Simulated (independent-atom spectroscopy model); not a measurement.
k-ratios are calculated against notional pure-element standards by Monte Carlo with 8000 tracks; absorption is included, secondary fluorescence is not, and H to Be give no line.

Task: At 5 keV and take-off angle 40° a compound of density 9.352 g/cm³ gives the k-ratios Mg Kα 0.0876, Pd Lα 0.895. It holds only these elements. What is its simplest formula?

Result: The composition follows by iterating the matrix correction: MgPd₃, with mass fractions Mg 7.1 %, Pd 92.9 %. The matrix corrections, mass fraction over k-ratio, are Mg 0.81, Pd 1.04; the escaping fractions of the generated X-rays are Mg 0.86, Pd 0.98.

Run: 0.14 s of CPU time on 1 thread of Intel(R) Xeon(R) Processor @ 2.60GHz (shared host), peak memory 0.87 GiB. The time includes the standards where they had not yet been cached.
